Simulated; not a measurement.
# Sn2Ir (Fm-3m): a series of runs

The runs below take Sn2Ir through single point, with PBE.

Program: an electronic-structure code. These are calculated values, not measurements. Logs are shortened: lines on timing, memory, paths and dates and some standing lists are left out, and cuts for length are marked.

**1. The crystal as given**

The structure is cubic, space group Fm-3m (No. 225). Conventional cell: a = 6.338 Å, b = 6.338 Å, c = 6.338 Å, α = 90.00°, β = 90.00°, γ = 90.00°. Around Ir (site symmetry m-3m) lie 8 Sn at 2.74 Å. Around Sn (site symmetry -43m) lie 4 Ir at 2.74 Å.

**2. Single point, PBE**

input.yaml

```yaml
crystal:
  lattice:
    - [0.0, 3.169, 3.169]
    - [3.169, 0.0, 3.169]
    - [3.169, 3.169, 0.0]
  atoms:
    - { symbol: Ir, position: [0.0, 0.0, 0.0] }
    - { symbol: Sn, position: [0.75, 0.75, 0.75] }
    - { symbol: Sn, position: [0.25, 0.25, 0.25] }
hamiltonian:
  xc: pbe
  pseudopotentials: { kind: paw }
kpoints:
  mp_grid: { grid: [7, 7, 7] }
scf:
  occupations: { method: gaussian, width: 0.021 }
output:
  forces: true
  stress: true
  eigenvalues: true
```

Potentials or basis: built-in PAW.

Run with:

```sh
$ dft run input.yaml --threads 2 --pin off --max-ram 5632MiB --backend cpu --events-out ev --progress --plain --runs-dir out
```

Log:

```text
Warning: RAYON_NUM_THREADS=2 ignored (pool sized by the plan → 2); use --threads N
Engine: dft, x86_64-unknown-linux-gnu
Pseudopotentials: kind: paw
Pseudopotential: Ir, paw, valence charge 17, recommended cutoff 420 eV (normal), Ir.paw
Pseudopotential: Sn, paw, valence charge 14, recommended cutoff 420 eV (normal), Sn.paw
Functional definition: PBE
  parameter kappa = 0.804
  parameter beta = 0.06672455060314922
  exchange = pbe_x(kappa = kappa, mu = beta*pi^2/3)
  correlation = pbe_c(beta = beta)
Crystal: 3 atoms, lattice volume = 63.650 Å³
Basis set: ecut = 420 eV, 1243 PW (Γ), exchange–correlation on 60×60×60 points (8 copies of the dense FFT grid, shifted against one another)
Bands: 27, of which v1, the nominal top of the filled ones, is band 23 counted from 1 (22 counted from 0)
Symmetry: 48 space group operations
Space group: Fm-3m (ITA 225), of the structure as read, at distance tolerance 4.0e-5 Å
k-points: 20 of 343
Non-local potential: Ir, projectors of the file, l = 0: 3, l = 1: 2, l = 2: 2, l = 3: 1
Non-local potential: Sn, projectors of the file, l = 0: 2, l = 1: 2, l = 2: 2, l = 3: 2
PAW form: soft (Blöchl's): semilocal exchange-correlation on the pseudo side does not see the compensation charge
PAW one-centre angular grid: Ir, 590 points (default); XC on 64 Gauss nodes
PAW one-centre angular grid: Sn, 590 points (default); XC on 64 Gauss nodes
Initial density: superposition of atomic densities (neutral atoms: chi_scale 0, normalization atom), corrected by the library's trained network
Initial wavefunctions: pseudopotential atomic-orbital guess
Functional: x = pbe(κ = 0.804, μ = 0.2195149727645171), c = pbe(β = 0.06672455060314922)
SCF iter   1: F=—  HF=-23984.499790 eV  |F-HF|=—  |Δ(HF+E_count)|=         —  Δρ=2.35e-3  dr2=4.08e-3  ethr=1.77e-3  ⟨swp⟩=6.3  Hψ=2345  notcnv=0
preconditioner: auto → none  [insulator: Δε(μ)=0.154 eV  Ē_g=17.043 eV  σ=0.021 eV  W_gap=0.88  n_scr=14 (ndim 8)  ℏωp=28.3 eV  f_vac=0.036  D(μ)=0.97/eV (n_scr^D=0)  ε∞_Penn≈3.8]
SCF iter   2: F=—  HF=-23984.501076 eV  |F-HF|=—  |Δ(HF+E_count)|=   1.29e-3  Δρ=2.55e-3  dr2=7.29e-3  ethr=9.07e-6  ⟨swp⟩=2.1  Hψ=1228  notcnv=0  defer=14
SCF iter   3: F=—  HF=-23984.499807 eV  |F-HF|=—  |Δ(HF+E_count)|=   1.27e-3  Δρ=5.99e-4  dr2=8.24e-5  ethr=9.07e-6  ⟨swp⟩=2.0  Hψ=746  notcnv=0  defer=14
SCF iter   4: F=—  HF=-23984.499975 eV  |F-HF|=—  |Δ(HF+E_count)|=   1.68e-4  Δρ=7.48e-5  dr2=2.58e-6  ethr=1.83e-7  ⟨swp⟩=2.1  Hψ=767  notcnv=0  defer=14
SCF iter   5: F=—  HF=-23984.499976 eV  |F-HF|=—  |Δ(HF+E_count)|=   1.35e-6  Δρ=1.51e-5  dr2=1.13e-7  ethr=5.72e-9  ⟨swp⟩=2.0  Hψ=885  notcnv=0  defer=14
SCF iter   6: F=-23984.499977 eV  HF=-23984.499977 eV  |F-HF|=9.24e-10  |Δ(HF+E_count)|=   3.60e-7  Δρ=3.90e-6  dr2=7.04e-9  ethr=2.22e-10  ⟨swp⟩=7.0  Hψ=2303  notcnv=0
SCF 1 converged in 6 iterations: F = -23984.499977 eV  dr2 = 7.04e-9
SCF converged after 6 iterations
Free energy (F): -23984.499977 eV
Harris-Foulkes:  -23984.499977 eV  (|F-HF|=9.24e-10)
Internal energy: -23984.499763 eV  (E = F + TS)
E sigma→0 (E₀):  -23984.499870 eV
Entropy (-TS):   -0.000214 eV (-0.071 meV/atom)
Fermi energy:    14.792583 eV
--- Per-component energies (eV) ---
  E_band       = -301.672609
  E_kinetic    = 1002.807085
  E_local      = -3255.644414  (includes V_loc(G=0)·N_el)
  E_nonlocal   = 10.668334
  E_hartree    = 1693.972479
  E_xc         = -1033.311638
  E_vxc        = -493.220277  (∫ρ·V_xc dr)
  E_paw        = -17503.625434  (= ΣΔE_a)
  E_vpaw       = -954.232342  (= ΣTr[D̂ρ^β])
  E_aug_tail   = 0.000063  (compensation charges beyond the density's cutoff)
  E_ewald      = -4899.366238
  E_smearing   = -0.000214  (= −TS)
  E_closure    = 0.000000  (closes the sum)
  Σ components = -23984.499977   (vs F -23984.499977, Δ=0.00e0)
--- Forces (eV/Å), atoms counted from 1 ---
  atom   1  Ir    -0.00000000     0.00000000     0.00000000
  atom   2  Sn     0.00000000    -0.00000000    -0.00000000
  atom   3  Sn     0.00000000     0.00000000     0.00000000
  max |Σ_I F_I| component: 9.25e-17 eV/Å
--- Stress (GPa, compression-positive) ---
        5.171427      -0.000000       0.000000
        0.000000       5.171427       0.000000
       -0.000000       0.000000       5.171427
  P = ⅓ Tr σ = 5.1714 GPa (51.714 kbar)
--- Band table (eV; the first three rows and the last of 20) ---
  k-point 0: bands = ["-76.6929", "-33.6401", "-33.6401", "-33.6401", "-6.7399", "-6.7399", "-6.6215", "-6.6215", "-6.6215", "-6.4625", "-6.4625", "-6.4625", "-6.3283", "-6.3283", "3.2663", "10.4188", "10.4188", "10.4188", "12.6472", "12.6666", "12.6666", "18.4414", "18.4414", "18.4414", "18.7701", "18.7701", "18.7701"]
  k-point 1: bands = ["-76.6929", "-33.6403", "-33.6401", "-33.6401", "-6.7198", "-6.7198", "-6.6195", "-6.6134", "-6.6134", "-6.4699", "-6.4699", "-6.4672", "-6.3494", "-6.3494", "3.5188", "9.5768", "10.5452", "10.5452", "12.5787", "12.5787", "13.5873", "15.9494", "17.3285", "17.3285", "18.5721", "18.9954", "18.9954"]
  k-point 2: bands = ["-76.6929", "-33.6409", "-33.6401", "-33.6401", "-6.6636", "-6.6636", "-6.6062", "-6.5909", "-6.5909", "-6.4909", "-6.4909", "-6.4871", "-6.4079", "-6.4079", "4.2477", "8.2811", "10.8260", "10.8260", "12.4961", "12.4961", "13.3441", "15.3220", "15.9879", "15.9879", "17.8462", "19.0102", "19.0102"]
  k-point 19: bands = ["-76.6928", "-33.6411", "-33.6408", "-33.6403", "-6.6473", "-6.6362", "-6.6101", "-6.5791", "-6.5403", "-6.5337", "-6.5095", "-6.4862", "-6.4432", "-6.4216", "6.9390", "7.0298", "9.2751", "10.2394", "12.1006", "12.1096", "12.6296", "12.9841", "14.0064", "17.4849", "18.8584", "20.1822", "21.3747"]
```

Wall time 0.63 s (2 threads of Intel Xeon 6975P-C (Granite Rapids), shared host); peak memory 0.38 GiB.

Results:

```yaml
Free_energy: -23984.5000 eV
Pressure: 5.2 GPa
Band_gap_on_the_k_mesh: none (metal or under the smearing width)
```

**3. Single point, PBE**

Changes to input.yaml since step 2:

```diff
@@ -15,3 +15,3 @@
 scf:
-  occupations: { method: gaussian, width: 0.021 }
+  occupations: { method: gaussian, width: 0.022 }
 output:
```

Potentials or basis: built-in PAW.

Run with:

```sh
$ dft run input.yaml --threads 2 --pin off --max-ram 5632MiB --backend cpu --events-out ev --progress --plain --runs-dir out
```

Log:

```text
Warning: RAYON_NUM_THREADS=2 ignored (pool sized by the plan → 2); use --threads N
Engine: dft, x86_64-unknown-linux-gnu
Pseudopotentials: kind: paw
Pseudopotential: Ir, paw, valence charge 17, recommended cutoff 420 eV (normal), Ir.paw
Pseudopotential: Sn, paw, valence charge 14, recommended cutoff 420 eV (normal), Sn.paw
Functional definition: PBE
  parameter kappa = 0.804
  parameter beta = 0.06672455060314922
  exchange = pbe_x(kappa = kappa, mu = beta*pi^2/3)
  correlation = pbe_c(beta = beta)
[... 45 lines left out ...]
--- Forces (eV/Å), atoms counted from 1 ---
  atom   1  Ir    -0.00000000     0.00000000     0.00000000
  atom   2  Sn    -0.00000000    -0.00000000    -0.00000000
  atom   3  Sn    -0.00000000     0.00000000     0.00000000
  max |Σ_I F_I| component: 6.48e-17 eV/Å
--- Stress (GPa, compression-positive) ---
        5.171427      -0.000000      -0.000000
        0.000000       5.171427      -0.000000
        0.000000      -0.000000       5.171427
  P = ⅓ Tr σ = 5.1714 GPa (51.714 kbar)
--- Band table (eV; the first three rows and the last of 20) ---
  k-point 0: bands = ["-76.6929", "-33.6401", "-33.6401", "-33.6401", "-6.7399", "-6.7399", "-6.6215", "-6.6215", "-6.6215", "-6.4625", "-6.4625", "-6.4625", "-6.3283", "-6.3283", "3.2663", "10.4188", "10.4188", "10.4188", "12.6472", "12.6666", "12.6666", "18.4414", "18.4414", "18.4414", "18.7701", "18.7701", "18.7701"]
  k-point 1: bands = ["-76.6929", "-33.6403", "-33.6401", "-33.6401", "-6.7198", "-6.7198", "-6.6195", "-6.6134", "-6.6134", "-6.4699", "-6.4699", "-6.4672", "-6.3494", "-6.3494", "3.5188", "9.5768", "10.5452", "10.5452", "12.5787", "12.5787", "13.5873", "15.9494", "17.3285", "17.3285", "18.5721", "18.9954", "18.9954"]
  k-point 2: bands = ["-76.6929", "-33.6409", "-33.6401", "-33.6401", "-6.6636", "-6.6636", "-6.6062", "-6.5909", "-6.5909", "-6.4909", "-6.4909", "-6.4871", "-6.4079", "-6.4079", "4.2477", "8.2811", "10.8260", "10.8260", "12.4961", "12.4961", "13.3441", "15.3220", "15.9879", "15.9879", "17.8462", "19.0102", "19.0102"]
  k-point 19: bands = ["-76.6928", "-33.6411", "-33.6409", "-33.6403", "-6.6473", "-6.6362", "-6.6101", "-6.5791", "-6.5403", "-6.5337", "-6.5095", "-6.4862", "-6.4432", "-6.4216", "6.9390", "7.0298", "9.2751", "10.2394", "12.1006", "12.1096", "12.6296", "12.9841", "14.0064", "17.4849", "18.8584", "20.1822", "21.3747"]
```

Wall time 0.64 s (2 threads of Intel Xeon 6975P-C (Granite Rapids), shared host); peak memory 0.37 GiB.

Results:

| Quantity | Value |
| --- | --- |
| Free energy | -23984.5000 eV |
| Pressure | 5.2 GPa |
| Band gap on the k mesh | none (metal or under the smearing width) |

The run has no spin-orbit coupling, so splittings on Ir are missing.

**4. Single point, PBE**

Changes to input.yaml since step 3:

```diff
@@ -15,3 +15,3 @@
 scf:
-  occupations: { method: gaussian, width: 0.022 }
+  occupations: { method: gaussian, width: 0.023 }
 output:
```

Run with:

```sh
$ dft run input.yaml --threads 2 --pin off --max-ram 5632MiB --backend cpu --events-out ev --progress --plain --runs-dir out
```

Run time: 0.61 s. Hardware: 2 threads of Intel Xeon 6975P-C (Granite Rapids), shared host; peak memory 0.38 GiB.

The run converged. Its results:

```
Free energy            : -23984.5000 eV
Pressure               : 5.2 GPa
Band gap on the k mesh : none (metal or under the smearing width)
```

Levels at points of the mesh, in eV from the Fermi level:
| k point | band 19 | band 20 | band 21 | band 22 | band 23 | band 24 | band 25 | band 26 | band 27 |
| --- | --- | --- | --- | --- | --- | --- | --- | --- | --- |
| (0.00, 0.00, 0.00) | -2.15 | -2.13 | -2.13 | 3.65 | 3.65 | 3.65 | 3.98 | 3.98 | 3.98 |

**5. Summary**

| smearing | gap on the mesh (eV) | pressure (GPa) |
| --- | --- | --- |
| gaussian 0.021 eV | none | 5.2 |
| gaussian 0.022 eV | none | 5.2 |
| gaussian 0.023 eV | none | 5.2 |

Alike in all rows: task single point; level PBE; potentials or basis built-in PAW; no spin polarisation; cell as given; k mesh 7 × 7 × 7; cutoff (eV) 420.

Every run on the cell as given and a fine mesh finds a metal.

Total energies depend on the potentials used, so only differences within one code and one set of settings carry meaning.
